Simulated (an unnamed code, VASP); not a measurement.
**CaSe: VASP beside the unnamed code**

File INCAR:

```
SYSTEM = CaSe
  PREC = Accurate
  ENCUT = 520
  EDIFF = 1E-6
  ISMEAR = -1
  SIGMA = 0.03
  LREAL = .FALSE.
  LASPH = .TRUE.
  NELM = 80
  ALGO = Normal
  ISIF = 2
  LWAVE = .FALSE.
  LCHARG = .FALSE.
  GGA = PS
  NBANDS = 15
```

Contents of KPOINTS:

```
Automatic mesh
0
G
  7 7 7
  0 0 0
```

Contents of POSCAR:

```
CaSe
1.0
    0.0000000000      2.9702381052      2.9702381052
    2.9702381052      0.0000000000      2.9702381052
    2.9702381052      2.9702381052      0.0000000000
Ca Se
1 1
Direct
   -0.0900000000     -0.0900000000      0.0900000000
    0.5900000000      0.5900000000      0.4100000000
```

Input for the unnamed code:

```yaml
crystal:
  lattice:
    - [0.0, 2.9702381052, 2.9702381052]
    - [2.9702381052, 0.0, 2.9702381052]
    - [2.9702381052, 2.9702381052, 0.0]
  atoms:
    - { symbol: Ca, position: [-0.09, -0.09, 0.09] }
    - { symbol: Se, position: [0.59, 0.59, 0.41] }
kpoints:
  mp_grid: { grid: [7, 7, 7] }
scf:
  occupations: { method: fermi_dirac, width: 0.03 }
hamiltonian:
  xc: pbesol
  pseudopotentials: { kind: all_electron, lapw: { basis_error: 0.001 } }
output:
  forces: true
  stress: true
  eigenvalues: true
  populations: true
```

Change from the starting cell: shortest bond scaled by 0.64, LAPW.

Alike in both runs: task single point; functional PBEsol; k mesh 7 × 7 × 7; occupations fermi-dirac, width 0.03 eV; no spin polarisation.

|  | VASP | unnamed code |
| --- | --- | --- |
| version | VASP 6.6.1 | unnamed code |
| potentials or method | VASP PAW PBE potentials, release 64 (Ca_sv, Se) | all-electron LAPW, scalar-relativistic |
| plane-wave cutoff (eV) | 520 | see its input |

The unnamed code gave:

- gap on the k mesh at the Fermi level (eV): 2.24
- pressure (GPa): 35.5
- largest component of the traceless stress (GPa): 78.53
- rms of the force components (eV/Å): 11.851

Problem. Which values does VASP return?

Solution. gap on the k mesh at the Fermi level (eV): 2.22; pressure (GPa): 36.4; largest component of the traceless stress (GPa): 80.31; rms of the force components (eV/Å): 12.117.

Atom by atom the forces differ by 0.266 eV/Å (rms over components). The unnamed code ran all-electron here, so the differences hold the error of VASP's frozen core and of both bases.

Caveats: so large a pressure means that the cell lies far from this level's equilibrium, or that cutoff or potentials fall short (VASP); the potentials were made for another functional, which shifts forces and pressure (VASP); an odd mesh through Γ misses points on the zone boundary, where band edges often lie.

Run times:

|  | VASP | unnamed code |
| --- | --- | --- |
| wall time | not given | 54 s |
| run on | 1 core | 1 thread |
| processor | Intel Xeon 6975P-C (Granite Rapids) | Arm Neoverse V1 |
| launch command | `mpirun -np 1 vasp_std > vasp.out` | `dft run input.yaml --threads 1 --pin off --max-ram 2048MiB --backend cpu --events-out ev --progress --plain --runs-dir out` |

Each time is that of a single run on a shared host, so it is rough. A time includes anything else that the run computed. The unnamed code was a development build.
